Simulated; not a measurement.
## SiC with Mn replacing Si: do the settings matter for the field gradients?

This input was run with an electronic-structure code:

```yaml
crystal:
  lattice:
    - [6.19, 0.0, 0.0]
    - [-3.095, 5.3606972494, 0.0]
    - [0.0, 0.0, 15.17]
  atoms:
    - { symbol: Mn, position: [0.0003424484, 0.0002211189, 0.12560688], spin: 3.0 }
    - { symbol: Si, position: [-0.0017251888, 0.4992111952, 0.1241081972] }
    - { symbol: Si, position: [0.5012838317, 0.0021064232, 0.1241406905] }
    - { symbol: Si, position: [0.5012938827, 0.4992943838, 0.1241333125] }
    - { symbol: Si, position: [0.0003965686, 0.0002912076, 0.625185406] }
    - { symbol: Si, position: [0.0001469863, 0.5001672696, 0.6253121709] }
    - { symbol: Si, position: [0.5005135144, 0.0005228795, 0.6253120941] }
    - { symbol: Si, position: [0.500516374, 0.5001750264, 0.6253142578] }
    - { symbol: Si, position: [0.1667757427, 0.3333628575, 0.2927608564] }
    - { symbol: Si, position: [0.1667893228, 0.8334916449, 0.2927669055] }
    - { symbol: Si, position: [0.6669473852, 0.3335551272, 0.291984126] }
    - { symbol: Si, position: [0.6668910578, 0.8334859011, 0.2927885408] }
    - { symbol: Si, position: [0.3336313656, 0.1669201388, 0.791801178] }
    - { symbol: Si, position: [0.3338211731, 0.6670178207, 0.7914496013] }
    - { symbol: Si, position: [0.8338807251, 0.1669265815, 0.7918002877] }
    - { symbol: Si, position: [0.8338759643, 0.6671521943, 0.7918004092] }
    - { symbol: Si, position: [0.1676456017, 0.3346107595, 0.9580290333] }
    - { symbol: Si, position: [0.1676575963, 0.8332980853, 0.9580261824] }
    - { symbol: Si, position: [0.6671368203, 0.3336762693, 0.9577751075] }
    - { symbol: Si, position: [0.6663512892, 0.8333095432, 0.9580274834] }
    - { symbol: Si, position: [0.3339923677, 0.1670599539, 0.4587090799] }
    - { symbol: Si, position: [0.3335603632, 0.6668288115, 0.4595237947] }
    - { symbol: Si, position: [0.8333964141, 0.1670189872, 0.4587205511] }
    - { symbol: Si, position: [0.833409107, 0.6665299124, 0.4587260177] }
    - { symbol: C, position: [0.0007774099, 0.0005640027, -0.0039414075] }
    - { symbol: C, position: [0.0004046087, 0.5003384738, -0.0007803215] }
    - { symbol: C, position: [0.5005628393, 0.0004026472, -0.0007489021] }
    - { symbol: C, position: [0.5005859978, 0.5004050188, -0.0007545642] }
    - { symbol: C, position: [0.0003154976, 0.0002378672, 0.4997818359] }
    - { symbol: C, position: [-3.32239e-05, 0.500056292, 0.5001677366] }
    - { symbol: C, position: [0.5004294352, 0.0005089222, 0.5001731331] }
    - { symbol: C, position: [0.5004366537, 0.5000600766, 0.5001770815] }
    - { symbol: C, position: [0.1714250172, 0.3425726774, 0.1681789932] }
    - { symbol: C, position: [0.1713893798, 0.8289735157, 0.1682093065] }
    - { symbol: C, position: [0.6669051917, 0.3335226097, 0.1668517617] }
    - { symbol: C, position: [0.658088505, 0.8290726676, 0.1683086947] }
    - { symbol: C, position: [0.3336692954, 0.1669361943, 0.6669188823] }
    - { symbol: C, position: [0.333759514, 0.6669819357, 0.6666352813] }
    - { symbol: C, position: [0.8338046579, 0.1669512691, 0.6669145865] }
    - { symbol: C, position: [0.8337998889, 0.6670473222, 0.6669143414] }
    - { symbol: C, position: [0.1674735038, 0.3343244722, 0.8328819436] }
    - { symbol: C, position: [0.1674563412, 0.8333780145, 0.8328806698] }
    - { symbol: C, position: [0.6671130761, 0.3336532473, 0.8330493669] }
    - { symbol: C, position: [0.6666136758, 0.8334126159, 0.8328896047] }
    - { symbol: C, position: [0.3340128348, 0.1670584333, 0.3336418559] }
    - { symbol: C, position: [0.333513698, 0.6667970682, 0.3350789906] }
    - { symbol: C, position: [0.8332996157, 0.1670376678, 0.3336633988] }
    - { symbol: C, position: [0.8333204824, 0.6663969672, 0.3336726088] }
magnetization:
  spin_polarized: true
kpoints:
  mp_grid: { grid: [4, 4, 2] }
scf:
  occupations: { method: tetrahedron_uncorrected }
hamiltonian:
  xc: r2scan
  pseudopotentials: { kind: paw }
output:
  forces: true
  stress: true
  populations: true
  efg: { quadrupole_moments_barn: { Mn: 0.33 }, contact_densities: true }
```

```sh
dft run input.yaml --threads 4 --pin off --max-ram 10240MiB --backend cpu --events-out ev --progress --plain --runs-dir out
```

It converged. Of its output the block on the nuclei alone is shown, without the SCF iterations, energies, forces and stress (one atom of each set, the first 14 sets):

```
--- PAW observables at the nuclei: V_zz in 10²¹ V/m², potentials from the cell's mean, atoms counted from 1 ---
  atom   1  Mn V_zz =    -0.953197   η = 0.1291   by run symmetry: allowed   C_q = -7.6059 MHz
            electrostatic potential = -3029.707425 V   contact ρ = 87716.826153 e/Å³   contact ρ_s (e/Å³): all electrons -0.906368, valence +5.787850
  atom   2  Si V_zz =    +0.992296   η = 0.3602   by run symmetry: allowed
            electrostatic potential = -1361.339943 V   contact ρ = 12785.592190 e/Å³   contact ρ_s (e/Å³): all electrons +0.568257, valence +0.546045
  atom   3  Si V_zz =    +0.993518   η = 0.3697   by run symmetry: allowed
            electrostatic potential = -1361.337442 V   contact ρ = 12785.597066 e/Å³   contact ρ_s (e/Å³): all electrons +0.572141, valence +0.549818
  atom   5  Si V_zz =    -0.061652   η = 0.0850   by run symmetry: allowed
            electrostatic potential = -1361.339143 V   contact ρ = 12785.550697 e/Å³   contact ρ_s (e/Å³): all electrons +0.000950, valence +0.000937
  atom   6  Si V_zz =    -0.101854   η = 0.2630   by run symmetry: allowed
            electrostatic potential = -1361.360024 V   contact ρ = 12785.545404 e/Å³   contact ρ_s (e/Å³): all electrons +0.004261, valence +0.004160
  atom   7  Si V_zz =    -0.101135   η = 0.0835   by run symmetry: allowed
            electrostatic potential = -1361.359794 V   contact ρ = 12785.545598 e/Å³   contact ρ_s (e/Å³): all electrons +0.004047, valence +0.003953
  atom   8  Si V_zz =    -0.101300   η = 0.1378   by run symmetry: allowed
            electrostatic potential = -1361.359901 V   contact ρ = 12785.545443 e/Å³   contact ρ_s (e/Å³): all electrons +0.004104, valence +0.004008
  atom   9  Si V_zz =    +0.511194   η = 0.0992   by run symmetry: allowed
            electrostatic potential = -1361.382255 V   contact ρ = 12785.581909 e/Å³   contact ρ_s (e/Å³): all electrons +0.279960, valence +0.270093
  atom  10  Si V_zz =    +0.504242   η = 0.1138   by run symmetry: allowed
            electrostatic potential = -1361.383307 V   contact ρ = 12785.580496 e/Å³   contact ρ_s (e/Å³): all electrons +0.279405, valence +0.269566
  atom  11  Si V_zz =    +0.225308   η = 0.0377   by run symmetry: allowed
            electrostatic potential = -1361.352335 V   contact ρ = 12785.522499 e/Å³   contact ρ_s (e/Å³): all electrons +0.059527, valence +0.057562
  atom  12  Si V_zz =    +0.483601   η = 0.1439   by run symmetry: allowed
            electrostatic potential = -1361.387634 V   contact ρ = 12785.575857 e/Å³   contact ρ_s (e/Å³): all electrons +0.277384, valence +0.267645
  atom  13  Si V_zz =    +0.177662   η = 0.3694   by run symmetry: allowed
            electrostatic potential = -1361.407469 V   contact ρ = 12785.531288 e/Å³   contact ρ_s (e/Å³): all electrons +0.013203, valence +0.012733
  atom  14  Si V_zz =    +0.190725   η = 0.0797   by run symmetry: allowed
            electrostatic potential = -1361.444964 V   contact ρ = 12785.586848 e/Å³   contact ρ_s (e/Å³): all electrons +0.080033, valence +0.078473
  atom  15  Si V_zz =    +0.176814   η = 0.3528   by run symmetry: allowed
            electrostatic potential = -1361.406383 V   contact ρ = 12785.531479 e/Å³   contact ρ_s (e/Å³): all electrons +0.013072, valence +0.012605
```

Question: Can these gradients be trusted, and how do they compare with a run on standard settings?

Answer: As results of these settings, within the limits told below. Against the standard input the change is `scf.occupations.width`: 0.01 → not typed; `scf.occupations.method`: fermi_dirac → tetrahedron_uncorrected; `hamiltonian.xc`: pbe → r2scan. A site carries the number of its first atom; V_zz in 10²¹ V/m².

| site | atom | V_zz standard | η standard | V_zz here | η here |
| --- | --- | --- | --- | --- | --- |
| Mn | 1 | -0.86 | 0.07 | -0.95 | 0.13 |
| Si2 | 2 | 1.07 | 0.27 | 0.99 | 0.36 |
| Si3 | 3 | 1.08 | 0.28 | 0.99 | 0.37 |
| Si9 | 9 | 0.58 | 0.04 | 0.51 | 0.10 |
| Si10 | 10 | 0.57 | 0.06 | 0.50 | 0.11 |
| Si12 | 12 | 0.55 | 0.08 | 0.48 | 0.14 |
| Si17 | 17 | 0.48 | 0.18 | 0.46 | 0.29 |
| Si18 | 18 | 0.48 | 0.16 | 0.46 | 0.27 |
| Si20 | 20 | 0.49 | 0.11 | 0.46 | 0.21 |
| C33 | 33 | 0.37 | 0.62 | 0.48 | 0.54 |
| C36 | 36 | 0.37 | 0.69 | 0.48 | 0.61 |
| C46 | 46 | -0.18 | 0.02 | -0.24 | 0.02 |

The largest change of V_zz is on C33, from 0.37 to 0.48. In per cent, |V_zz| changes by +11 on Mn, -12 to -8 on Si (all sites that start above 0.5). The table leaves out 25 of the 37 sites, with |V_zz| up to 0.31; their tensors move by 0.03 at most along any direction. The statements above cover all sites. The cutoff that the program takes moves with it, from 420 to 500 eV. At these positions, which the reference run relaxed to, the changed run has forces up to 0.3 eV/Å, so its atoms aren't at their own equilibrium. The absolute magnetisation of the cell goes from 3.5 to 3.9 μB. New warnings: band table not solved further, stability check not made.

On the reference run: The defect repeats with the cell of 48 atoms, so it feels its images: sites between two images don't show the values beside a lone defect, and zeros or small values of η there can come from the images' arrangement. C and Si carry a gradient in the pure host already, so the values there aren't the defect's effect alone. The centre was started off its lattice site, so that it could distort. With a gap of 0.2 eV on this mesh, small gradients can still move by 0.1 × 10²¹ V/m² or more as the k-mesh gets denser.

Cost: of two timed runs behind this (inputs of 48 atoms), the shorter took 2.7 min of wall time and the longer 4.1 min, on 4 threads of Intel Xeon 6975P-C (Granite Rapids). The machines were shared, and the program was a development build.
